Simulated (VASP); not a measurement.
# NiO2 (P-3m1) in VASP: notebook

Runs on NiO2. Level: PBE. Tasks: single point.

Program: VASP 6.6.1. These are calculated values, not measurements. Logs are shortened: lines on timing, memory, paths and dates and some standing lists are left out, and cuts for length are marked.

### Step 1. The structure

It takes space group P-3m1 (No. 164, trigonal). Conventional cell: a = 2.799 Å, b = 2.799 Å, c = 4.618 Å, α = 90.00°, β = 90.00°, γ = 120.00°. Ni (site symmetry -3m) has 6 O at 1.88 Å as nearest neighbours. Around O (site symmetry 3m) lie 3 Ni at 1.88 Å.

The cell comes from a database or a generator and needn't be the stable form of this composition.

### Step 2. Single point, PBE, collinear spin, ferromagnetic start

File INCAR:

```
SYSTEM = NiO2
PREC = Accurate ; ENCUT = 450
EDIFF = 1E-6 ; ISMEAR = 0
SIGMA = 0.05 ; LREAL = Auto
LASPH = .TRUE. ; NELM = 100
ALGO = Normal ; ISIF = 2
LWAVE = .FALSE. ; LCHARG = .FALSE.
ISPIN = 2 ; MAGMOM = 1 0 0
LORBIT = 11 ; LMAXMIX = 4
GGA = PE ; ADDGRID = .FALSE.
```

File KPOINTS:

```
regular mesh
0
G
  5 5 3
  0 0 0
```

File POSCAR:

```
NiO2
1.0
    2.7987818650      0.0000000000      0.0000000000
   -1.3993909325      2.4238161948      0.0000000000
    0.0000000000      0.0000000000      4.6182730000
Ni O
1 2
Direct
    0.0000000000      0.0000000000      0.5000000000
    0.3333333333      0.6666666667      0.2939610000
    0.6666666667      0.3333333333      0.7060390000
```

Potentials or basis: VASP PAW PBE potentials, release 64 (Ni, O).

Run with:

```bash
cat potpaw_PBE.64/Ni/POTCAR potpaw_PBE.64/O/POTCAR > POTCAR
mpirun -np 1 vasp_std > vasp.out
```

OUTCAR:

```text
SYSTEM = NiO2
   PREC = Accurate
   ENCUT = 450
   EDIFF = 1E-6
   ISMEAR = 0
   LREAL = Auto
   LASPH = .TRUE.
   NELM = 100
   ISIF = 2
   ISPIN = 2
   LORBIT = 11
   GGA = PE

 Found     12 irreducible k-points:

 Following reciprocal coordinates:
            Coordinates               Weight
  0.000000  0.000000  0.000000      1.000000
  0.200000  0.000000  0.000000      6.000000
  0.400000  0.000000  0.000000      6.000000
  0.200000  0.200000  0.000000      6.000000
  0.400000  0.200000  0.000000      6.000000
  0.000000  0.000000  0.333333      2.000000
   k-points           NKPTS =     12   k-points in BZ     NKDIM =     12   number of bands    NBANDS=     16
   number of dos      NEDOS =    301   number of ions     NIONS =      3
   total plane-waves  NPLWV =  12800
   dimension x,y,z NGX =    20 NGY =   20 NGZ =   32
   dimension x,y,z NGXF=    40 NGYF=   40 NGZF=   64
   ions per type =               1   2
   NGX,Y,Z   is equivalent  to a cutoff of  11.88, 11.88, 11.52 a.u.
   NGXF,Y,Z  is equivalent  to a cutoff of  23.76, 23.76, 23.04 a.u.
 SYSTEM =  NiO2
   PREC   = accura    normal or accurate (medium, high low for compatibility)
   ISTART =      0    job   : 0-new  1-cont  2-samecut
   ICHARG =      2    charge: 1-file 2-atom 10-const
   ISPIN  =      2    spin polarized calculation?
   LNONCOLLINEAR =      F non collinear calculations
   LSORBIT =      F    spin-orbit coupling
   LASPH  =      T    aspherical Exc in radial PAW
   ENCUT  =  450.0 eV  33.07 Ry    5.75 a.u.   4.84  4.84  7.99*2*pi/ulx,y,z
   NELM   =    100;   NELMIN=  2; NELMDL= -5     # of ELM steps
   EDIFF  = 0.1E-05   stopping-criterion for ELM
   LREAL  =      T    real-space projection
   EDIFFG = 0.1E-04   stopping-criterion for IOM
   NSW    =      0    number of steps for IOM
   IBRION =     -1    ionic relax: 0-MD 1-quasi-New 2-CG
   NFREE  =      0    steps in history (QN), initial steepest desc. (CG)
   ISIF   =      2    stress and relaxation
   ISYM   =      2    0-nonsym 1-usesym 2-fastsym
   POTIM  = 0.5000    time-step for ionic-motion
   TEBEG  =    0.0;   TEEND  =   0.0 temperature during run
   PSTRESS=    0.0 pullay stress
   NELECT =      22.0000    total number of electrons
   NUPDOWN=      -1.0000    fix difference up-down
   EMIN   =  10.00;   EMAX   =-10.00  energy-range for DOS
   EFERMI =   0.00;   METHOD = LEGACY
   ISMEAR =     0;   SIGMA  =   0.05  broadening in eV -4-tet -1-fermi 0-gaus
   EFERMI_NEDOS =   21; number of points for ismear=-14 and -15
   IALGO  =     38    algorithm
   IMIX   =      4    mixing-type and parameters
     AMIX     =   0.40;   BMIX     =  1.00
     AMIX_MAG =   1.60;   BMIX_MAG =  1.00
  volume/ion in A,a.u.               =      10.44        70.47
  Fermi-wavevector in a.u.,A,eV,Ry     =   1.455123  2.749783 28.808732  2.117382
  Thomas-Fermi vector in A             =   2.572194
   LORBIT       =     11    0 simple, 1 ext, 2 COOP (PROOUT), +10 PAW based schemes
   GGA     = PE    functional components
   LHFCALC =     F    Hartree Fock is set to
   AEXX    =    0.0000 exact exchange contribution
   IVDW    =     0    specifies the selected vdW correction
   LEPSILON=     F    determine dielectric tensor
   LRPA    =     F    only Hartree local field effects (RPA)
 spin polarized calculation
 Gauss-broadening in eV      SIGMA  =   0.05
  energy-cutoff  :      450.00
  volume of cell :       31.33
 maximum number of plane-waves:       699
 NGX is ok and might be reduce to    20
   NGX =  9   NGY =  9   NGZ = 15

 number of electron      22.0000015 magnetization       0.0000638

 number of electron      22.0000015 magnetization      -0.0000018

 Free energy of the ion-electron system (eV)
  ---------------------------------------------------
  ext. energy  EPLUGINS =         0.00000000
  ---------------------------------------------------
  free energy    TOTEN  =       -17.44821589 eV

  energy without entropy =      -17.44821589  energy(sigma->0) =      -17.44821589

 E-fermi :   2.8582     XC(G=0): -10.7901

 val. band max:        2.6005404012   @ k =   0.2000   0.0000   0.3333
 cond. band min:       3.8771344035   @ k =   0.2000   0.0000   0.3333
 fundamental gap:      1.2765940023
 Fermi energy:         2.8582210608

 spin component 1

 k-point     1 :       0.0000    0.0000    0.0000
  band No.  band energies     occupation
      1     -16.8493      1.00000
      2     -14.4458      1.00000
      3      -3.0389      1.00000
      4      -2.7129      1.00000
      5      -2.7129      1.00000
      6       0.5414      1.00000
[... 8 lines left out ...]
     15      13.9110      0.00000
     16      17.7033      0.00000

 k-point     2 :       0.2000    0.0000    0.0000
  band No.  band energies     occupation
      1     -16.3574      1.00000
      2     -14.4805      1.00000
      3      -2.8377      1.00000
      4      -2.4621      1.00000
      5      -2.4208      1.00000
      6      -0.8431      1.00000
[... 8 lines left out ...]
     15      15.5914      0.00000
     16      17.7126      0.00000

 k-point     3 :       0.4000    0.0000    0.0000
  band No.  band energies     occupation
      1     -15.3296      1.00000
      2     -14.6682      1.00000
      3      -3.4906      1.00000
      4      -2.0503      1.00000
      5      -2.0001      1.00000
      6      -1.1797      1.00000
[... 8 lines left out ...]
     15      16.4691      0.00000
     16      17.3019      0.00000

 k-point     4 :       0.2000    0.2000    0.0000
  band No.  band energies     occupation
      1     -15.5990      1.00000
      2     -14.5700      1.00000
      3      -2.7223      1.00000
      4      -2.5791      1.00000
      5      -1.8446      1.00000
      6      -1.2935      1.00000
[... 8 lines left out ...]
     15      17.6094      0.00000
     16      17.7741      0.00000

 k-point     5 :       0.4000    0.2000    0.0000
  band No.  band energies     occupation
      1     -14.9108      1.00000
      2     -14.7858      1.00000
      3      -3.3040      1.00000
      4      -2.6016      1.00000
      5      -1.5459      1.00000
      6      -1.0033      1.00000
[... 8 lines left out ...]
     15      16.5878      0.00000
     16      17.5091      0.00000

 k-point     6 :       0.0000    0.0000    0.3333
  band No.  band energies     occupation
      1     -16.7663      1.00000
      2     -14.5878      1.00000
      3      -2.7059      1.00000
      4      -2.7059      1.00000
      5      -2.5509      1.00000
      6       0.5394      1.00000
[... 8 lines left out ...]
     15      13.4457      0.00000
     16      17.1661      0.00000

 [... further k-points ...]

 spin component 2

 k-point     1 :       0.0000    0.0000    0.0000
  band No.  band energies     occupation
      1     -16.8493      1.00000
      2     -14.4458      1.00000
      3      -3.0389      1.00000
      4      -2.7129      1.00000
      5      -2.7129      1.00000
      6       0.5415      1.00000
[... 8 lines left out ...]
     15      13.9110      0.00000
     16      17.7033      0.00000

 k-point     2 :       0.2000    0.0000    0.0000
  band No.  band energies     occupation
      1     -16.3574      1.00000
      2     -14.4805      1.00000
      3      -2.8376      1.00000
      4      -2.4620      1.00000
      5      -2.4208      1.00000
      6      -0.8430      1.00000
[... 8 lines left out ...]
     15      15.5914      0.00000
     16      17.7126      0.00000

 k-point     3 :       0.4000    0.0000    0.0000
  band No.  band energies     occupation
      1     -15.3296      1.00000
      2     -14.6682      1.00000
      3      -3.4906      1.00000
      4      -2.0503      1.00000
      5      -2.0001      1.00000
      6      -1.1797      1.00000
[... 8 lines left out ...]
     15      16.4692      0.00000
     16      17.3020      0.00000

 k-point     4 :       0.2000    0.2000    0.0000
  band No.  band energies     occupation
      1     -15.5990      1.00000
      2     -14.5700      1.00000
      3      -2.7223      1.00000
      4      -2.5790      1.00000
      5      -1.8446      1.00000
      6      -1.2935      1.00000
[... 8 lines left out ...]
     15      17.6094      0.00000
     16      17.7741      0.00000

 k-point     5 :       0.4000    0.2000    0.0000
  band No.  band energies     occupation
      1     -14.9108      1.00000
      2     -14.7858      1.00000
      3      -3.3040      1.00000
      4      -2.6016      1.00000
      5      -1.5459      1.00000
      6      -1.0033      1.00000
[... 8 lines left out ...]
     15      16.5878      0.00000
     16      17.5092      0.00000

 k-point     6 :       0.0000    0.0000    0.3333
  band No.  band energies     occupation
      1     -16.7663      1.00000
      2     -14.5878      1.00000
      3      -2.7059      1.00000
      4      -2.7059      1.00000
      5      -2.5509      1.00000
      6       0.5395      1.00000
[... 8 lines left out ...]
     15      13.4458      0.00000
     16      17.1662      0.00000

 [... further k-points ...]

------------------------ aborting loop because EDIFF is reached ----------------------------------------

  FORCE on cell =-STRESS in cart. coord.  units (eV):
  Direction    XX          YY          ZZ          XY          YZ          ZX
  --------------------------------------------------------------------------------------
  -------------------------------------------------------------------------------------
  Total        0.5970497      0.5970497     -0.0335199      0.0000000      0.0000000     -0.0000000
  in kB       30.5332289     30.5332289     -1.7142112      0.0000000      0.0000000     -0.0000000
  external PRESSURE =      19.7840822 kB  Pullay stress =       0.0000000 kB

 VOLUME and BASIS-vectors are now :
 -----------------------------------------------------------------------------
  energy-cutoff  :      450.00
  volume of cell :       31.33
      direct lattice vectors                 reciprocal lattice vectors
     2.798781865  0.000000000  0.000000000     0.357298299  0.206286269  0.000000000
    -1.399390933  2.423816195  0.000000000     0.000000000  0.412572538  0.000000000
     0.000000000  0.000000000  4.618273000     0.000000000  0.000000000  0.216531158

 POSITION                                       TOTAL-FORCE (eV/Angst)
 -----------------------------------------------------------------------------------
      0.00000      0.00000      2.30914        -0.000000      0.000000      0.000000
     -0.00000      1.61588      1.35759         0.000000     -0.000000     -0.016440
      1.39939      0.80794      3.26068        -0.000000      0.000000      0.016440
 -----------------------------------------------------------------------------------
    total drift:                                0.000000     -0.000000      0.000000

  FREE ENERGIE OF THE ION-ELECTRON SYSTEM (eV)
  ---------------------------------------------------
  free  energy   TOTEN  =       -17.4482158944 eV

  energy  without entropy=      -17.4482158944  energy(sigma->0) =      -17.44821589

 total charge

# of ion       s       p       d       tot
------------------------------------------
    1        0.505   0.800   8.203   9.508
    2        1.604   3.327   0.000   4.931
    3        1.604   3.327   0.000   4.931
--------------------------------------------------
tot          3.712   7.453   8.203  19.369

 magnetization (x)

# of ion       s       p       d       tot
------------------------------------------
    1       -0.000   0.000   0.000   0.000
    2        0.000  -0.000   0.000  -0.000
    3        0.000  -0.000   0.000  -0.000
--------------------------------------------------
tot         -0.000  -0.000   0.000  -0.000
```

Wall time 29 s (1 thread of Intel Xeon Platinum 8375C at 2.90GHz (Ice Lake), shared host); peak memory 0.14 GiB.

The run converged, but some of its settings lie outside the range that counts as converged, so its numbers aren't taken as properties of the crystal.

Results:

```
Free energy                                           : -17.4482 eV
Largest force                                         : 0.016 eV/Å
Band gap on the k mesh                                : 1.28 eV, direct
Net moment                                            : 0.00 μB per cell
Valence electrons inside the program's atomic spheres : Ni 9.51; O 4.93
```

Caveat: the k mesh is coarse (spacing up to 0.52 Å⁻¹), so the values aren't converged; the cutoff is under 1.25 times the usual one of these potentials, so pressure, stress and relaxed cells hold a basis-set (Pulay) error; an odd mesh through Γ misses points on the zone boundary, where band edges often lie.

### Step 3. Single point, PBE, collinear spin, ferromagnetic start

INCAR is that of step 2.

KPOINTS is that of step 2.

File POSCAR:

```
NiO2
1.0
    2.7987818650      0.0000000000      0.0000000000
   -1.3993909325      2.4238161948      0.0000000000
    0.0000000000      0.0000000000      4.6182730000
Ni O
1 2
Direct
    0.0014960000      0.0073980000      0.4971890000
    0.3507170000      0.6562750000      0.3013340000
    0.6757800000      0.3073670000      0.7133600000
```

Potentials or basis: VASP PAW PBE potentials, release 64 (Ni, O).

Run with:

```bash
cat potpaw_PBE.64/Ni/POTCAR potpaw_PBE.64/O/POTCAR > POTCAR
mpirun -np 1 vasp_std > vasp.out
```

OUTCAR:

```text
SYSTEM = NiO2
   PREC = Accurate
   ENCUT = 450
   EDIFF = 1E-6
   ISMEAR = 0
   LREAL = Auto
   LASPH = .TRUE.
   NELM = 100
   ISIF = 2
   ISPIN = 2
   LORBIT = 11
   GGA = PE

 Found     38 irreducible k-points:

 Following reciprocal coordinates:
            Coordinates               Weight
  0.000000  0.000000  0.000000      1.000000
  0.200000  0.000000  0.000000      2.000000
  0.000000  0.200000  0.000000      2.000000
 -0.200000  0.200000  0.000000      2.000000
  0.400000  0.000000  0.000000      2.000000
  0.000000  0.400000  0.000000      2.000000
   k-points           NKPTS =     38   k-points in BZ     NKDIM =     38   number of bands    NBANDS=     16
   number of dos      NEDOS =    301   number of ions     NIONS =      3
   total plane-waves  NPLWV =  12800
   dimension x,y,z NGX =    20 NGY =   20 NGZ =   32
   dimension x,y,z NGXF=    40 NGYF=   40 NGZF=   64
   ions per type =               1   2
   NGX,Y,Z   is equivalent  to a cutoff of  11.88, 11.88, 11.52 a.u.
   NGXF,Y,Z  is equivalent  to a cutoff of  23.76, 23.76, 23.04 a.u.
 SYSTEM =  NiO2
[... 301 lines left out ...]
 [... further k-points ...]

------------------------ aborting loop because EDIFF is reached ----------------------------------------

  FORCE on cell =-STRESS in cart. coord.  units (eV):
  Direction    XX          YY          ZZ          XY          YZ          ZX
  --------------------------------------------------------------------------------------
  -------------------------------------------------------------------------------------
  Total        1.0911094      0.9331040      0.1958529      0.0440105      0.3911654     -0.0315356
  in kB       55.7995327     47.7191074     10.0159527      2.2507051     20.0042701     -1.6127380
  external PRESSURE =      37.8448643 kB  Pullay stress =       0.0000000 kB

 VOLUME and BASIS-vectors are now :
 -----------------------------------------------------------------------------
  energy-cutoff  :      450.00
  volume of cell :       31.33
      direct lattice vectors                 reciprocal lattice vectors
     2.798781865  0.000000000  0.000000000     0.357298299  0.206286269  0.000000000
    -1.399390933  2.423816195  0.000000000     0.000000000  0.412572538  0.000000000
     0.000000000  0.000000000  4.618273000     0.000000000  0.000000000  0.216531158

 POSITION                                       TOTAL-FORCE (eV/Angst)
 -----------------------------------------------------------------------------------
     -0.00617      0.01793      2.29615         1.703947     -1.399374      1.376583
      0.06320      1.59069      1.39164        -0.877472      0.523241     -0.865117
      1.46123      0.74500      3.29449        -0.826476      0.876133     -0.511466
 -----------------------------------------------------------------------------------
    total drift:                               -0.000359      0.000771      0.002209

  FREE ENERGIE OF THE ION-ELECTRON SYSTEM (eV)
  ---------------------------------------------------
  free  energy   TOTEN  =       -17.3086996501 eV

  energy  without entropy=      -17.3086996501  energy(sigma->0) =      -17.30869965

 total charge

# of ion       s       p       d       tot
------------------------------------------
    1        0.511   0.806   8.216   9.533
    2        1.602   3.350   0.000   4.952
    3        1.606   3.309   0.000   4.915
--------------------------------------------------
tot          3.719   7.465   8.216  19.400

 magnetization (x)

# of ion       s       p       d       tot
------------------------------------------
    1       -0.000  -0.000   0.000   0.000
    2        0.000  -0.000   0.000  -0.000
    3        0.000   0.000   0.000   0.000
--------------------------------------------------
tot         -0.000  -0.000   0.000   0.000
```

It took 68 s on 1 thread of Intel Xeon Platinum 8375C at 2.90GHz (Ice Lake), shared host; peak memory 0.16 GiB.

These settings aren't checked as converged: the numbers below hold their error.

Results:

```yaml
Free_energy: -17.3087 eV
Largest_force: 2.599 eV/Å
Band_gap_on_the_k_mesh: 1.18 eV, direct
Net_moment: 0.00 μB per cell
Valence_electrons_inside_the_program's_atomic_spheres: Ni 9.53; O 4.95, 4.92
```

Caveat: the k mesh is coarse (spacing up to 0.52 Å⁻¹), so the values aren't converged; the cutoff is under 1.25 times the usual one of these potentials, so pressure, stress and relaxed cells hold a basis-set (Pulay) error; an odd mesh through Γ misses points on the zone boundary, where band edges often lie.
